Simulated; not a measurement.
Slab: WS2, a slab with vacuum.

```
W S
1.0
     3.18352    0.00000    0.00000
    -1.59176    2.75701    0.00000
     0.00000    0.00000   16.95058
W S
1 2
Cartesian
  0.0000 0.0000 0.0000
  0.0000 1.8380 1.5595
  0.0000 1.8380 15.3911
```

Base run:

| Property | Result |
| --- | --- |
| Program | unnamed code |
| Functional | r2SCAN |
| Potentials or basis | all-electron LAPW, scalar-relativistic |
| Cutoff | 259 eV (chosen from the basis error) |
| Basis error allowed | 0.002 eV/atom |
| k mesh | 10 × 10 × 2 |
| Occupations | fermi-dirac, width 0.05 eV |
| Spin | no spin polarisation |

Its results: band gap on the k mesh 2.09 eV, indirect (least direct gap 2.28 eV); largest force 0.021 eV/Å.

Q: The run is repeated on the same cell with these changes: functional from r2SCAN to LDA. What comes out?

A: Band gap on the k mesh 1.98 eV, indirect (least direct gap 2.14 eV); largest force 0.402 eV/Å.

r2SCAN gives the wider gap, since meta-GGAs in the generalised Kohn-Sham scheme recover part of the derivative discontinuity.

Caveats: spin-orbit coupling is left out, which moves the levels of the heavy elements.

A k mesh can miss the band edges.

Wall times with 3 atoms in the input: LDA band structure, 51 s; r2SCAN band structure, 60 s. They ran on 2 threads of Arm Neoverse V2. The times give a sense of scale, and aren't a controlled comparison. The hosts were shared, so the times are rough. The program was a development build.
